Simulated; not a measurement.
**Tl2S with a defect (Cu on a Tl site): a single-point run**

The task is a single point on Tl2S with a defect (Cu on a Tl site) that gives the gradients at the nuclei.

A COD entry behind a cell of this session may itself be a prediction, so a difference from it is no test against experiment.

Method: DFT, PBE, plane-wave PAW, default files, scalar-relativistic.

### 1 The system as given

Symmetry: P1, No. 1, triclinic system. Conventional cell: a = 8.100 Å, b = 10.715 Å, c = 12.127 Å, α = 90.00°, β = 90.00°, γ = 100.89°. Around Cu (site symmetry 1) lie 3 S at 2.87 Å. Tl (site symmetry 1) is surrounded by 3 S at 2.87 Å. Only part of the 36 independent sites is listed.

As a file:

```cif
data_structure
_symmetry_space_group_name_H-M 'P 1'
_symmetry_Int_Tables_number 1
_cell_length_a 8.1000
_cell_length_b 12.1500
_cell_length_c 12.1267
_cell_angle_alpha 90.000
_cell_angle_beta 90.000
_cell_angle_gamma 120.000
_cell_volume 1033.55
loop_
_atom_site_label
_atom_site_type_symbol
_atom_site_fract_x
_atom_site_fract_y
_atom_site_fract_z
_atom_site_occupancy
Cu1 Cu 0.16667 0.22222 0.36290 1
Tl1 Tl 0.16667 0.22222 0.86290 1
Tl2 Tl 0.16667 0.55556 0.36290 1
Tl3 Tl 0.16667 0.55556 0.86290 1
Tl4 Tl 0.16667 0.88889 0.36290 1
Tl5 Tl 0.16667 0.88889 0.86290 1
Tl6 Tl 0.66667 0.22222 0.36290 1
Tl7 Tl 0.66667 0.22222 0.86290 1
Tl8 Tl 0.66667 0.55556 0.36290 1
Tl9 Tl 0.66667 0.55556 0.86290 1
Tl10 Tl 0.66667 0.88889 0.36290 1
Tl11 Tl 0.66667 0.88889 0.86290 1
Tl12 Tl 0.33333 0.11111 0.13710 1
Tl13 Tl 0.33333 0.11111 0.63710 1
Tl14 Tl 0.33333 0.44444 0.13710 1
Tl15 Tl 0.33333 0.44444 0.63710 1
Tl16 Tl 0.33333 0.77778 0.13710 1
Tl17 Tl 0.33333 0.77778 0.63710 1
Tl18 Tl 0.83333 0.11111 0.13710 1
Tl19 Tl 0.83333 0.11111 0.63710 1
Tl20 Tl 0.83333 0.44444 0.13710 1
Tl21 Tl 0.83333 0.44444 0.63710 1
Tl22 Tl 0.83333 0.77778 0.13710 1
Tl23 Tl 0.83333 0.77778 0.63710 1
S1 S 0.00000 0.00000 0.00000 1
S2 S 0.00000 0.00000 0.50000 1
S3 S 0.00000 0.33333 0.00000 1
S4 S 0.00000 0.33333 0.50000 1
S5 S 0.00000 0.66667 0.00000 1
S6 S 0.00000 0.66667 0.50000 1
S7 S 0.50000 0.00000 0.00000 1
S8 S 0.50000 0.00000 0.50000 1
S9 S 0.50000 0.33333 0.00000 1
S10 S 0.50000 0.33333 0.50000 1
S11 S 0.50000 0.66667 0.00000 1
S12 S 0.50000 0.66667 0.50000 1
```

### 2 Input and run

Contents of input.yaml:

```yaml
crystal:
  lattice:
    - [8.1, 0.0, 0.0]
    - [-6.075, 10.5222086559, 0.0]
    - [0.0, 0.0, 12.1266666666]
  atoms:
    - { symbol: Cu, position: [0.1666666666, 0.2222222222, 0.3629] }
    - { symbol: Tl, position: [0.1666666666, 0.2222222222, 0.8629] }
    - { symbol: Tl, position: [0.1666666666, 0.5555555556, 0.3629] }
    - { symbol: Tl, position: [0.1666666666, 0.5555555556, 0.8629] }
    - { symbol: Tl, position: [0.1666666666, 0.8888888889, 0.3629] }
    - { symbol: Tl, position: [0.1666666666, 0.8888888889, 0.8629] }
    - { symbol: Tl, position: [0.6666666666, 0.2222222222, 0.3629] }
    - { symbol: Tl, position: [0.6666666666, 0.2222222222, 0.8629] }
    - { symbol: Tl, position: [0.6666666666, 0.5555555556, 0.3629] }
    - { symbol: Tl, position: [0.6666666666, 0.5555555556, 0.8629] }
    - { symbol: Tl, position: [0.6666666666, 0.8888888889, 0.3629] }
    - { symbol: Tl, position: [0.6666666666, 0.8888888889, 0.8629] }
    - { symbol: Tl, position: [0.3333333334, 0.1111111111, 0.1371] }
    - { symbol: Tl, position: [0.3333333334, 0.1111111111, 0.6371] }
    - { symbol: Tl, position: [0.3333333334, 0.4444444444, 0.1371] }
    - { symbol: Tl, position: [0.3333333334, 0.4444444444, 0.6371] }
    - { symbol: Tl, position: [0.3333333334, 0.7777777778, 0.1371] }
    - { symbol: Tl, position: [0.3333333334, 0.7777777778, 0.6371] }
    - { symbol: Tl, position: [0.8333333334, 0.1111111111, 0.1371] }
    - { symbol: Tl, position: [0.8333333334, 0.1111111111, 0.6371] }
    - { symbol: Tl, position: [0.8333333334, 0.4444444444, 0.1371] }
    - { symbol: Tl, position: [0.8333333334, 0.4444444444, 0.6371] }
    - { symbol: Tl, position: [0.8333333334, 0.7777777778, 0.1371] }
    - { symbol: Tl, position: [0.8333333334, 0.7777777778, 0.6371] }
    - { symbol: S, position: [0.0, 0.0, 0.0] }
    - { symbol: S, position: [0.0, 0.0, 0.5] }
    - { symbol: S, position: [0.0, 0.3333333333, 0.0] }
    - { symbol: S, position: [0.0, 0.3333333333, 0.5] }
    - { symbol: S, position: [0.0, 0.6666666667, 0.0] }
    - { symbol: S, position: [0.0, 0.6666666667, 0.5] }
    - { symbol: S, position: [0.5, 0.0, 0.0] }
    - { symbol: S, position: [0.5, 0.0, 0.5] }
    - { symbol: S, position: [0.5, 0.3333333333, 0.0] }
    - { symbol: S, position: [0.5, 0.3333333333, 0.5] }
    - { symbol: S, position: [0.5, 0.6666666667, 0.0] }
    - { symbol: S, position: [0.5, 0.6666666667, 0.5] }
kpoints:
  mp_grid: { grid: [3, 2, 2] }
scf:
  occupations: { method: fermi_dirac, width: 0.01 }
  max_iter: 75
hamiltonian:
  xc: pbe
  pseudopotentials: { kind: paw }
output:
  forces: true
  stress: true
  populations: true
  efg:
    quadrupole_moments_barn: { Cu: -0.22, S: -0.0694 }
    contact_densities: true
basis:
  ecutwfc: "120 eV"
```

On the command line:

```console
$ dft run input.yaml --threads 4 --pin off --max-ram 8192MiB --backend cpu --events-out ev --progress --plain --runs-dir out
```

**Question.** How will this run end, and is anything wrong with its input?

The run converged and reported no error, with warnings (cutoff below recommended, efg cores unanswered, gradients without spin orbit). Its log warns: «basis.ecutwfc = 120 eV is below the records' recommended 420 eV ...»

Look at the input: basis.ecutwfc is 120 eV. The cutoff lies far under what these potentials need. The potentials' recommended cutoff is 420 eV.

To check: delete basis.ecutwfc (the default then holds).

Timing: of two timed runs behind this (inputs of 36 atoms), the shorter needed 33 s of wall time and the longer 77 s, on 4 threads of Arm Neoverse V2. The hosts were shared, so the times are rough. The program was a development build.
